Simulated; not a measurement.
## AgI (Iodargyrite): the effect of functional

The system is AgI (Iodargyrite).

```xyz
4
Lattice="4.6800 0.0000 0.0000 -2.3400 4.0530 0.0000 0.0000 0.0000 7.6675" Properties=species:S:1:pos:R:3 pbc="T T T"
I     0.0000    2.7020    3.8337
I     2.3400    1.3510    0.0000
Ag    0.0000    2.7020    0.9968
Ag    2.3400    1.3510    4.8305
```

The cell isn't the ideal one: volume scaled by 1.06.

Alike in all runs:

```yaml
Program: an electronic-structure code
Task: single point
Potentials_or_basis: built-in PAW
k_mesh: 7 × 7 × 4
Occupations: fermi-dirac, width 0.05 eV
Spin: no spin polarisation
```

```tsv
functional	cutoff	gap on the mesh (eV)	pressure (GPa)
PBEsol	420 eV (not typed: the program's choice for these potentials)	?	?
r2SCAN	500 eV (not typed: the program's choice for these potentials)	1.87	-0.6
LDA	420 eV (not typed: the program's choice for these potentials)	1.09	-3.8
```

**Question.** What does the run with functional PBEsol give?

**Answer.** gap on the mesh 1.24 eV; pressure -2.2 GPa.

Caveats: odd divisions of the mesh miss points on the zone boundary, where band edges often lie, so the gap on the mesh can be too wide; spin-orbit coupling is left out, which moves the levels of the heavy elements; the PAW data sets come from PBE, with cores solved anew for the run's functional, which leaves a small shift of forces and pressure.

Runs at the PBE level aren't shown here.

Wall-clock times with 4 atoms in the input: LDA single point, 5.7 s; PBEsol single point, 6.8 s; r2SCAN single point, 18 s. They ran on 2 threads of Intel Xeon at 2.7 GHz. Launch command: `dft run input.yaml --threads 2 --pin off --max-ram 5632MiB --backend cpu --events-out ev --progress --plain --runs-dir out`. This isn't a like-for-like benchmark. The hosts were shared with other jobs. The program was a development build.
